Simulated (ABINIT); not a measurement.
# ZnSe (Stilleite) (F-43m) in ABINIT: settings compared, part 2 of 2

ABINIT 10.8.3 (patched build). The steps go on from the part before.

**3. Band structure, HCTH407**

run.abi reads:

```
# Datasets: ground state, then fixed potential
ndtset 2

# Pseudopotentials
pp_dirpath "./"
pseudos "Se.GGA_PBE-JTH.xml, Zn.GGA_PBE-JTH.xml"

# Structure
acell 7.5732633804 7.5732633804 7.5732633804
rprim
     0.0000000000     0.7071067812     0.7071067812
     0.7071067812     0.0000000000     0.7071067812
     0.7071067812     0.7071067812     0.0000000000
ntypat 2
znucl 34 30
natom 2
typat 1 2
xcart
     4.2507000000     4.2507000000     4.2507000000
     0.0000000000     0.0000000000     0.0000000000 Angstrom

# Plane-wave basis
ecut 544.227725 eV
pawecutdg 40.0

# Exchange and correlation
ixc 27

# Bands and occupations
occopt 3
tsmear 0.00183747

# SCF cycle
nstep 100

# Output
iomode 3
prtwf 0
prteig 0
prtebands 0
enunit 2
prtden1 1

# Dataset 1
kptopt1 1
ngkpt1 8 8 8
nshiftk1 1
shiftk1 0.0 0.0 0.0
nband1 13
tolvrs1 1.0e-9

# Dataset 2: bands along G-X-W-K-G-L-U-W-L-K
iscf2 -2
getden2 1
nband2 17
nbdbuf2 2
tolwfr2 1.0e-12
kptopt2 -9
ndivsm2 6
prteig2 1
kptbounds2
     0.0000000000     0.0000000000     0.0000000000
     0.5000000000     0.0000000000     0.5000000000
     0.5000000000     0.2500000000     0.7500000000
     0.3750000000     0.3750000000     0.7500000000
     0.0000000000     0.0000000000     0.0000000000
     0.5000000000     0.5000000000     0.5000000000
     0.6250000000     0.2500000000     0.6250000000
     0.5000000000     0.2500000000     0.7500000000
     0.5000000000     0.5000000000     0.5000000000
     0.3750000000     0.3750000000     0.7500000000
```

Potentials or basis: JTH PAW PBE v2.0.

Launch:

```console
$ abinit run.abi > log 2>&1
```

run.abo:

```text
.Version 10.8.3 of ABINIT
 DATASET    1 : space group F-4 3 m (#216); Bravais cF (face-center cubic)
================================================================================
 Values of the parameters that define the memory need for DATASET  1.
     intxc =       0    ionmov =       0      iscf =       7    lmnmax =      18
     lnmax =       6     mgfft =      32  mpssoang =       3    mqgrid =    3001
     natom =       2  nloc_mem =       2    nspden =       1   nspinor =       1
    nsppol =       1      nsym =      24    n1xccc =       1    ntypat =       2
    occopt =       3   xclevel =       2
       mpw =        1329          nfft =       32768          nkpt =          29
 PAW method is used; the additional fine FFT grid is defined by:
   mgfftf=        45    nfftf =     91125
================================================================================
================================================================================

 DATASET    2 : space group F-4 3 m (#216); Bravais cF (face-center cubic)
================================================================================
 Values of the parameters that define the memory need for DATASET  2.
     intxc =       0    ionmov =       0      iscf =      -2    lmnmax =      18
     lnmax =       6     mgfft =      32  mpssoang =       3    mqgrid =    3001
     natom =       2  nloc_mem =       2    nspden =       1   nspinor =       1
    nsppol =       1      nsym =      24    n1xccc =       1    ntypat =       2
    occopt =       3   xclevel =       2
       mpw =        1335          nfft =       32768          nkpt =         103
 PAW method is used; the additional fine FFT grid is defined by:
   mgfftf=        45    nfftf =     91125
================================================================================
================================================================================

--------------------------------------------------------------------------------
------------- Echo of variables that govern the present computation ------------
--------------------------------------------------------------------------------
 -outvars: echo values of preprocessed input variables --------
[... 1497 lines left out ...]
   0.02961    0.23945    0.31660    0.42623    0.43001    0.45759    0.53858    0.67203
   0.71713
 kpt# 103, nband= 17, wtk=  1.00000, kpt=  0.3750  0.3750  0.7500 (reduced coord)
  -0.35889   -0.15972   -0.15677   -0.15394   -0.15107   -0.14170   -0.07807   -0.01728
   0.02672    0.23687    0.30658    0.43972    0.44067    0.45516    0.54541    0.66968
   0.72472
 Eigenvalues (   eV  ) for nkpt= 103  k points:
 kpt#   1, nband= 17, wtk=  1.00000, kpt=  0.0000  0.0000  0.0000 (reduced coord)
 -10.73089   -4.45068   -4.45068   -4.45068   -4.13312   -4.13312    2.40818    2.40818
   2.40818    4.09661    8.54444    8.54444    8.54444   13.20163   14.18895   14.18895
  16.18876
 kpt#   2, nband= 17, wtk=  1.00000, kpt=  0.0294  0.0000  0.0294 (reduced coord)
 -10.72365   -4.45037   -4.44898   -4.44898   -4.13359   -4.13265    2.29263    2.38373
   2.38373    4.21929    8.49786    8.58313    8.58313   13.27652   14.00296   14.20157
  16.24325
 kpt#   3, nband= 17, wtk=  1.00000, kpt=  0.0588  0.0000  0.0588 (reduced coord)
 -10.70209   -4.44977   -4.44433   -4.44433   -4.13520   -4.13151    2.01370    2.31235
   2.31235    4.51791    8.36740    8.69690    8.69690   13.44174   13.62362   14.23903
  16.31063
 kpt#   4, nband= 17, wtk=  1.00000, kpt=  0.0882  0.0000  0.0882 (reduced coord)
 -10.66667   -4.44852   -4.43671   -4.43671   -4.13782   -4.12961    1.66383    2.20024
   2.20024    4.89597    8.17530    8.87964    8.87964   13.02381   13.86715   14.30139
  16.46187
 kpt#   5, nband= 17, wtk=  1.00000, kpt=  0.1176  0.0000  0.1176 (reduced coord)
[... 381 lines left out ...]
   1.00955    6.64029    8.84860   10.92912   11.00016   13.02496   14.65484   17.46801
  18.21762
 kpt# 101, nband= 17, wtk=  1.00000, kpt=  0.4000  0.4000  0.7000 (reduced coord)
  -9.80305   -4.34797   -4.28666   -4.17353   -4.11622   -3.87269   -2.12685   -0.40392
   0.90124    6.58883    8.80508   11.19675   11.33357   12.71482   14.60389   18.05806
  18.71862
 kpt# 102, nband= 17, wtk=  1.00000, kpt=  0.3875  0.3875  0.7250 (reduced coord)
  -9.77972   -4.34645   -4.27475   -4.18088   -4.11401   -3.86016   -2.11467   -0.48534
   0.80562    6.51565    8.61521   11.59835   11.70114   12.45175   14.65550   18.28691
  19.51400
 kpt# 103, nband= 17, wtk=  1.00000, kpt=  0.3750  0.3750  0.7500 (reduced coord)
  -9.76583   -4.34616   -4.26600   -4.18898   -4.11084   -3.85586   -2.12429   -0.47009
   0.72708    6.44561    8.34238   11.96534   11.99128   12.38556   14.84146   18.22297
  19.72071

== END DATASET(S) ==============================================================
================================================================================

 -outvars: echo values of variables after computation  --------
            acell      7.5732633804E+00  7.5732633804E+00  7.5732633804E+00 Bohr
           etotal1    -7.4587996016E+01
            fcart1     4.0225463734E-28  4.0225463734E-28 -1.2067639120E-27
                      -4.0225463734E-28 -4.0225463734E-28  1.2067639120E-27
            rprim      0.0000000000E+00  7.0710678120E-01  7.0710678120E-01
                       7.0710678120E-01  0.0000000000E+00  7.0710678120E-01
                       7.0710678120E-01  7.0710678120E-01  0.0000000000E+00
           strten1    -1.4235476799E-04 -1.4235476799E-04 -1.4235476799E-04
                       0.0000000000E+00  0.0000000000E+00  0.0000000000E+00
           xangst      4.2507000000E+00  4.2507000000E+00  4.2507000000E+00
                       2.7805598238E-09  2.7805598238E-09  2.7805598238E-09
             xred      7.5000000049E-01  7.5000000049E-01  7.5000000049E-01
                       4.9060622231E-10  4.9060622231E-10  4.9060622231E-10
 Calculation completed.
```

What came out:

| Item | Value |
| --- | --- |
| Free energy | -2029.6428 eV |
| Band gap on the k mesh | 1.69 eV, direct |
| Valence electrons inside the program's atomic spheres | Se 4.11; Zn 10.78 |

Levels at the corners of the path, in eV from the valence-band top:
| point | band 5 | band 6 | band 7 | band 8 | band 9 | band 10 | band 11 | band 12 | band 13 | band 14 |
| --- | --- | --- | --- | --- | --- | --- | --- | --- | --- | --- |
| Γ | -6.54 | -6.54 | 0.00 | 0.00 | 0.00 | 1.69 | 6.14 | 6.14 | 6.14 | 10.79 |
| X | -6.50 | -6.33 | -4.62 | -2.05 | -2.05 | 3.56 | 3.83 | 11.22 | 11.55 | 11.55 |
| W | -6.55 | -6.23 | -4.50 | -2.60 | -2.45 | 5.71 | 5.98 | 7.38 | 8.28 | 12.06 |
| K | -6.52 | -6.26 | -4.53 | -2.88 | -1.68 | 4.04 | 5.93 | 9.56 | 9.58 | 9.98 |
| Γ | -6.54 | -6.54 | 0.00 | 0.00 | 0.00 | 1.69 | 6.14 | 6.14 | 6.14 | 10.79 |
| L | -6.52 | -6.37 | -4.96 | -0.82 | -0.82 | 2.91 | 6.74 | 6.74 | 9.22 | 11.70 |
| U | -6.52 | -6.26 | -4.53 | -2.88 | -1.68 | 4.04 | 5.93 | 9.56 | 9.58 | 9.98 |
| W | -6.55 | -6.23 | -4.50 | -2.60 | -2.45 | 5.71 | 5.98 | 7.38 | 8.28 | 12.06 |
| L | -6.52 | -6.37 | -4.96 | -0.82 | -0.82 | 2.91 | 6.74 | 6.74 | 9.22 | 11.70 |
| K | -6.52 | -6.26 | -4.53 | -2.88 | -1.68 | 4.04 | 5.93 | 9.56 | 9.58 | 9.98 |

Caveat: the cutoff is too short for stress, so the log's stress isn't used; the PAW data sets were made with another functional, which shifts forces and pressure a little.

**4. Equation of state, WC**

run.abi reads:

```
# Datasets: one volume each
ndtset 7
getwfk -1
scalecart1 3*0.9795861087
scalecart2 3*0.9864848297
scalecart3 3*0.9932883884
scalecart4 3*1.0000000000
scalecart5 3*1.0066227096
scalecart6 3*1.0131594038
scalecart7 3*1.0196128224

# Pseudopotentials
pp_dirpath "./"
pseudos "Se.GGA_PBE-JTH.xml, Zn.GGA_PBE-JTH.xml"

# Structure
acell 3*1.0 Angstrom
rprim
     0.0000000000     2.8338000000     2.8338000000
     2.8338000000     0.0000000000     2.8338000000
     2.8338000000     2.8338000000     0.0000000000
ntypat 2
znucl 34 30
natom 2
typat 1 2
xred
     0.7500000000     0.7500000000     0.7500000000
     0.0000000000     0.0000000000     0.0000000000

# Plane-wave basis
ecut 20.0
pawecutdg 40.0

# k points
kptopt 1
ngkpt 8 8 8
nshiftk 1
shiftk 0.0 0.0 0.0

# Exchange and correlation
ixc 23

# Bands and occupations
nband 13
occopt 3
tsmear 0.05 eV

# SCF cycle
nstep 100
tolvrs 1.0e-9

# Output
iomode 3
prtwf 1
prtden 0
prteig 0
prtebands 0
enunit 2
```

Launch:

```console
$ abinit run.abi > log 2>&1
```

Results (log left out):

* Equilibrium volume: 22.39 Å³/atom
* Bulk modulus: 65 GPa
* Pressure derivative of the bulk modulus: 4.1

Energy against volume, from the lowest point:
```
volume (Å³/atom)  energy (meV/atom)
          21.391               9.79
          21.846               2.75
          22.301               0.00
          22.757               1.14
          23.212               5.70
          23.667              13.47
          24.122              24.01
```

Caveat: the cutoff is too short for stress, so the log's stress isn't used; pressures at fixed basis lie under the slope of the energies; the PAW data sets were made with another functional, which shifts forces and pressure a little.

**5. Equation of state, HCTH407**

run.abi, as its differences from that of step 4:

```diff
@@ -1,2 +1 @@
-# Datasets: one volume each
 ndtset 7
@@ -11,3 +10,2 @@
 
-# Pseudopotentials
 pp_dirpath "./"
@@ -15,3 +13,2 @@
 
-# Structure
 acell 3*1.0 Angstrom
@@ -29,3 +26,2 @@
 
-# Plane-wave basis
 ecut 20.0
@@ -33,3 +29,2 @@
 
-# k points
 kptopt 1
@@ -39,6 +34,4 @@
 
-# Exchange and correlation
-ixc 23
+ixc 27
 
-# Bands and occupations
 nband 13
@@ -47,3 +40,2 @@
 
-# SCF cycle
 nstep 100
@@ -51,3 +43,2 @@
 
-# Output
 iomode 3
```

Launch:

```console
$ abinit run.abi > log 2>&1
```

It converged, with:

- Equilibrium volume: 24.68 Å³/atom (rough: see the caveat)
- Bulk modulus: 46 GPa (rough)

Energy against volume, from the lowest point:
```tsv
volume (Å³/atom)	energy (meV/atom)
21.391	79.53
21.846	56.33
22.301	37.67
22.757	23.10
23.212	12.11
23.667	4.58
24.122	0.00
```

Caveat: the cutoff is too short for stress, so the log's stress isn't used; pressures at fixed basis lie under the slope of the energies; the minimum lies near or beyond the end of the volumes run; the PAW data sets were made with another functional, which shifts forces and pressure a little.

**6. Equation of state, LDA**

run.abi, as its differences from that of step 5:

```diff
@@ -1 +1,2 @@
+# Datasets: one volume each
 ndtset 7
@@ -10,5 +11,7 @@
 
+# Pseudopotentials
 pp_dirpath "./"
-pseudos "Se.GGA_PBE-JTH.xml, Zn.GGA_PBE-JTH.xml"
+pseudos "Se.hgh, Zn.hgh"
 
+# Structure
 acell 3*1.0 Angstrom
@@ -26,5 +29,6 @@
 
-ecut 20.0
-pawecutdg 40.0
+# Plane-wave basis
+ecut 544.227725 eV
 
+# k points
 kptopt 1
@@ -34,11 +38,15 @@
 
-ixc 27
+# Exchange and correlation
+ixc 7
 
-nband 13
+# Bands and occupations
+nband 8
 occopt 3
-tsmear 0.05 eV
+tsmear 0.00183747
 
+# SCF cycle
 nstep 100
-tolvrs 1.0e-9
+tolvrs 1.0e-10
 
+# Output
 iomode 3
```

Potentials or basis: HGH LDA.

Launch:

```console
$ abinit run.abi > log 2>&1
```

Results (log left out):

| Item | Value |
| --- | --- |
| Equilibrium volume | outside the volumes run |

Energy against volume, from the lowest point:
| volume (Å³/atom) | energy (meV/atom) |
| --- | --- |
| 21.391 | 0.00 |
| 21.846 | 29.50 |
| 22.301 | 61.21 |
| 22.757 | 94.94 |
| 23.212 | 130.19 |
| 23.667 | 166.96 |
| 24.122 | 204.89 |

Caveat: the cutoff is too short for stress, so the log's stress isn't used; HGH potentials are hard and often keep d shells in the core, so these values are rough.

**7. Band structure, BLYP**

run.abi reads:

```
# Datasets: ground state, then fixed potential
ndtset 2

# Pseudopotentials
pp_dirpath "./"
pseudos "Se.GGA_PBE-JTH.xml, Zn.GGA_PBE-JTH.xml"

# Structure
acell 3*1.0 Angstrom
rprim
     0.0000000000     2.8338000000     2.8338000000
     2.8338000000     0.0000000000     2.8338000000
     2.8338000000     2.8338000000     0.0000000000
ntypat 2
znucl 34 30
natom 2
typat 1 2
xred
     0.7500000000     0.7500000000     0.7500000000
     0.0000000000     0.0000000000     0.0000000000

# Plane-wave basis
ecut 544.227725 eV
pawecutdg 40.0

# Exchange and correlation
ixc -106131

# Bands and occupations
occopt 3
tsmear 0.00183747

# SCF cycle
nstep 100

# Output
iomode 3
prtwf 0
prteig 0
prtebands 0
enunit 2
prtden1 1
prtvha1 1
prtvclmb1 1
prtpot1 1

# Dataset 1
kptopt1 1
ngkpt1 8 8 8
nshiftk1 1
shiftk1 0.0 0.0 0.0
nband1 13
tolvrs1 1.0e-9

# Dataset 2: bands along G-X-W-K-G-L-U-W-L-K
iscf2 -2
getden2 1
nband2 17
nbdbuf2 2
tolwfr2 1.0e-12
kptopt2 -9
ndivsm2 8
prteig2 1
prtvol2 -3
kptbounds2
     0.0000000000     0.0000000000     0.0000000000
     0.5000000000     0.0000000000     0.5000000000
     0.5000000000     0.2500000000     0.7500000000
     0.3750000000     0.3750000000     0.7500000000
     0.0000000000     0.0000000000     0.0000000000
     0.5000000000     0.5000000000     0.5000000000
     0.6250000000     0.2500000000     0.6250000000
     0.5000000000     0.2500000000     0.7500000000
     0.5000000000     0.5000000000     0.5000000000
     0.3750000000     0.3750000000     0.7500000000
```

Potentials or basis: JTH PAW PBE v2.0.

Launch:

```console
$ abinit run.abi > log 2>&1
```

It converged, with:

| Item | Value |
| --- | --- |
| Free energy | -2010.7395 eV |
| Band gap on the k mesh | 1.25 eV, direct |
| Valence electrons inside the program's atomic spheres | Se 4.05; Zn 10.79 |

Levels at the corners of the path, in eV from the valence-band top:
| point | band 7 | band 8 | band 9 | band 10 | band 11 | band 12 |
| --- | --- | --- | --- | --- | --- | --- |
| Γ | 0.00 | 0.00 | 0.00 | 1.25 | 5.87 | 5.87 |
| X | -4.76 | -2.15 | -2.15 | 3.14 | 3.48 | 10.79 |
| W | -4.68 | -2.71 | -2.60 | 5.47 | 5.63 | 7.04 |
| K | -4.71 | -3.03 | -1.76 | 3.67 | 5.63 | 9.18 |
| Γ | 0.00 | 0.00 | 0.00 | 1.25 | 5.87 | 5.87 |
| L | -5.18 | -0.86 | -0.86 | 2.53 | 6.47 | 6.47 |
| U | -4.71 | -3.03 | -1.76 | 3.67 | 5.63 | 9.18 |
| W | -4.68 | -2.71 | -2.60 | 5.47 | 5.63 | 7.04 |
| L | -5.18 | -0.86 | -0.86 | 2.53 | 6.47 | 6.47 |
| K | -4.71 | -3.03 | -1.76 | 3.67 | 5.63 | 9.18 |

Caveat: the cutoff is too short for stress, so the log's stress isn't used; the PAW data sets were made with another functional, which shifts forces and pressure a little.

**8. Overview**

```tsv
task	level	gap on the mesh (eV)
band structure	PBEsol	1.17
band structure	HCTH407	1.69
equation of state	WC	-
equation of state	HCTH407	-
band structure	BLYP	1.25
```

Alike in all rows: potentials or basis JTH PAW PBE v2.0; no spin polarisation; cell as given; k mesh 8 × 8 × 8; cutoff (eV) 544; smearing fermi-dirac 0.05 eV.

On the cell as given the gap runs from 1.17 eV (PBEsol) to 1.69 eV (HCTH407).

Caveats: the PAW data sets were made with another functional, which shifts forces and pressure a little; pressures at fixed basis lie under the slope of the energies (some runs); the minimum lies near or beyond the end of the volumes run (some runs).

Absolute energies hang on the potentials; compare differences alone.

**9. How close it comes**

Step 2. Measured gap of ZnSe: 2.695 eV (an exciton energy, a little under the gap; 300 K; “Alloy Disordering Effects on the Thermal Conductivity and Energy Gap Temperature Dependence of Cd1−xZnxSe Ternary Crystals Grown by the Bridgman Method”, 2023, pmc:10253836). This calculation gives 1.17 eV (-1.53 eV). So large a miss can be the level of theory's own, or it may mean another phase, state or a wrong row. Spin-orbit coupling on Se is left out. The value is that of PBEsol, without temperature or zero-point motion. Semilocal functionals fall short of measured gaps as a rule.

Step 3. A measured gap of ZnSe is 2.695 eV (an exciton energy, a little under the gap; 300 K; “Alloy Disordering Effects on the Thermal Conductivity and Energy Gap Temperature Dependence of Cd1−xZnxSe Ternary Crystals Grown by the Bridgman Method”, 2023, pmc:10253836); the calculated 1.69 eV misses it by -1.01 eV. Spin-orbit coupling on Se is left out. The value is that of HCTH407, without temperature or zero-point motion.

Step 7. Measured gap of ZnSe: 2.695 eV (an exciton energy, a little under the gap; 300 K; “Alloy Disordering Effects on the Thermal Conductivity and Energy Gap Temperature Dependence of Cd1−xZnxSe Ternary Crystals Grown by the Bridgman Method”, 2023, pmc:10253836). This calculation gives 1.25 eV (-1.45 eV). So large a miss can be the level of theory's own, or it may mean another phase, state or a wrong row. Spin-orbit coupling on Se is left out. The value is that of BLYP, without temperature or zero-point motion. Semilocal functionals fall short of measured gaps as a rule.
